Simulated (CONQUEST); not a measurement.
GaAgS2:

```
Ag Ga S
1.0
     5.75400    0.00000    0.00000
     0.00000    5.75400    0.00000
     0.00000    0.00000   10.29500
Ag Ga S
4 4 8
Direct
  0.00000 0.50000 0.25000
  0.50000 0.00000 0.75000
  0.00000 0.00000 0.00000
  0.50000 0.50000 0.50000
  0.00000 0.50000 0.75000
  0.50000 0.00000 0.25000
  0.00000 0.00000 0.50000
  0.50000 0.50000 0.00000
  0.25000 0.80400 0.37500
  0.75000 0.30400 0.87500
  0.19600 0.25000 0.62500
  0.69600 0.75000 0.12500
  0.25000 0.69600 0.87500
  0.75000 0.19600 0.37500
  0.30400 0.25000 0.12500
  0.80400 0.75000 0.62500
```

Base run:

* Program: CONQUEST 1.3
* Functional: PBE
* Potentials or basis: PseudoDojo NC PBE, SZP, grid cutoff 120 Ha
* k mesh: 4 × 4 × 3
* Occupations: fermi-dirac, width 0.05 eV
* Spin: no spin polarisation

Its results: band gap on the k mesh 1.80 eV; pressure 7.7 GPa; largest force 1.630 eV/Å.

Question: After a change of settings the same cell gave: band gap on the k mesh 1.15 eV; pressure 14.8 GPa; largest force 1.430 eV/Å. Which change was it?
A. potentials or basis from PseudoDojo NC PBE, SZP, grid cutoff 120 Ha to PseudoDojo NC PBE, DZP, grid cutoff 120 Ha
B. potentials or basis from PseudoDojo NC PBE, SZP, grid cutoff 120 Ha to PseudoDojo NC PBE, DZ, grid cutoff 120 Ha
C. potentials or basis from PseudoDojo NC PBE, SZP, grid cutoff 120 Ha to PseudoDojo NC PBE, SZ, grid cutoff 120 Ha

Answer: C.

Caveats: the atomic basis is small; the basis of atomic orbitals isn't converged, which shifts pressures, moduli and gaps; forces of over 1 eV/Å show positions far from the minimum, so gaps and moduli don't describe the material at rest; the box holds several primitive cells, so bands are folded and the points are those of the box's own zone (some runs); an odd mesh through Γ misses points on the zone boundary, where band edges often lie (some runs).

Time and hardware: 4 timed runs behind this (PBE single point) took 1.8 to 7.4 min of wall time each, on one thread of AMD EPYC (Zen 3). Launch command: `OMP_NUM_THREADS=1 Conquest`. The hosts were shared with other jobs.
